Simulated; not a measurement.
Here is a calculation.

The input input.yaml:

```yaml
crystal:
  lattice:
    - [-1.637398, 1.637398, 4.388233]
    - [1.637398, -1.637398, 4.388233]
    - [1.637398, 1.637398, -4.388233]
  atoms:
    - { symbol: Pd, position: [0.343135, 0.343135, 0.0] }
    - { symbol: Pd, position: [0.656865, 0.656865, 0.0] }
    - { symbol: Ti, position: [0.0, 0.0, 0.0] }
hamiltonian:
  xc: pbesol
  pseudopotentials: { kind: paw }
kpoints:
  mp_grid: { grid: [10, 10, 10] }
scf:
  occupations: { method: fermi_dirac, width: 0.05 }
phonons:
  method: dfpt
```

Potentials or basis: built-in PAW.

Run with:

```bash
$ dft run input.yaml --threads 2 --pin off --max-ram 5632MiB --backend cpu --events-out ev --progress --plain --runs-dir out
```

Question: What does it give for the highest phonon frequency at Γ?

Answer: 192 cm⁻¹.

Question: What does it give for the band gap on the k mesh?

Answer: None (metal or under the smearing width).

Phonon frequencies in cm⁻¹ (negative: imaginary):
| q point | frequencies |
| --- | --- |
| (0.000, 0.000, 0.000) | 0 0 0 124 124 176 176 177 192 |

Run time: the PBEsol phonon run behind this needed 55 s on 2 threads of AMD EPYC 7R43 (Zen 3), with a peak memory of 0.99 GiB. The host was shared, and the program was a development build.
